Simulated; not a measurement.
Time and memory for Na2CS3

```yaml
crystal:
  lattice:
    - [5.082141, -3.197539, 0.0]
    - [5.082141, 3.197539, 0.0]
    - [-2.554256, 0.0, 8.241929]
  atoms:
    - { symbol: Na, position: [0.431216, 0.83308, 0.608943] }
    - { symbol: Na, position: [0.16692, 0.568784, 0.891057] }
    - { symbol: Na, position: [0.83308, 0.431216, 0.108943] }
    - { symbol: Na, position: [0.568784, 0.16692, 0.391057] }
    - { symbol: C, position: [0.911326, 0.088674, 0.75] }
    - { symbol: C, position: [0.088674, 0.911326, 0.25] }
    - { symbol: S, position: [0.641455, 0.358545, 0.75] }
    - { symbol: S, position: [0.358545, 0.641455, 0.25] }
    - { symbol: S, position: [0.91722, 0.82166, 0.61461] }
    - { symbol: S, position: [0.17834, 0.08278, 0.88539] }
    - { symbol: S, position: [0.08278, 0.17834, 0.38539] }
    - { symbol: S, position: [0.82166, 0.91722, 0.11461] }
kpoints:
  mp_grid: { grid: [5, 5, 4] }
scf:
  occupations: { method: fermi_dirac, width: 0.02 }
hamiltonian:
  xc: pbe
  pseudopotentials: { kind: paw }
output:
  forces: true
  stress: true
  populations: true
  efg:
    quadrupole_moments_barn: { Na: 0.104, S: -0.0694 }
    contact_densities: true
```

```sh
dft run input.yaml --threads 1 --pin off --max-ram 2560MiB --backend cpu --events-out ev --progress --plain --runs-dir out
```

It runs on 1 thread of Arm Neoverse V1 (aarch64; 8 cores open to the job, memory cap 2.5 GiB, no GPU), a shared host with a load of 0.5 a core.

Question: How much time and memory should be set aside?

Answer: About 34 s of wall time (34 s of CPU time) and 0.67 GiB. The run holds 80 valence electrons in 52 bands, about 5209 plane waves a k-point and 33 irreducible k-points, and took 7 SCF iterations. Times on a shared host vary by tens of per cent.
